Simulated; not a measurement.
**Formation energy of CrB2**

The computed numbers are results of r²SCAN, scalar-relativistic (collinear spin) in a plane-wave PAW code at 500 eV, Γ-centred 14×7×12 mesh, 0.05 eV Gaussian smearing; PAW files: the program's generated set soft_2.

The chain of runs began from a cell as deposited in COD, expanded in volume.

The structure is orthorhombic, space group Cmmm (No. 65). The conventional cell has a = 2.981 Å, b = 5.109 Å, c = 3.081 Å, α = 90.00°, β = 90.00°, γ = 90.00°. Cr (site symmetry mmm) has 12 B at 2.30 to 2.31 Å as nearest neighbours. B (site symmetry m2m) has 3 B at 1.70 to 1.72 Å as nearest neighbours. (Neighbours are counted to 15 % beyond the shortest distance.)

The elements were computed in their standard states with the same datasets, cutoff and functional. The compound's run is antiferromagnetic, with site spin moments Cr 1.91, -1.91 μB. Total energies depend on the potentials used, so only differences within one code and one set of settings carry meaning.

Energy of the relaxed cell (6 atoms, smearing extrapolated to zero): -7393.747 eV. Elements, in eV/atom: Cr -3382.714, B -156.554.

Question: What is the formation energy?

Answer: [-7393.747 − (2 × -3382.714 + 4 × -156.554)] / 6 = -0.35 eV/atom, or -34 kJ per mole of atoms.

The value is for 0 K, without zero-point energy. A negative value shows stability against the elements alone, not against other compounds or structures.

The run wasn't fully tested for a lower electronic state. Site moments are of spin, integrated over atomic spheres.

The run behind this (6 atoms in its input, 2 SCF iterations) took 2 min on 4 threads of Arm Neoverse V1, with a peak memory of 2.5 GiB. Launch command: `dft run input.yaml --threads 4 --pin off --max-ram 7168MiB --backend cpu --events-out ev --progress --plain --runs-dir out`. The host was shared, so the time is rough. The program was a development build.
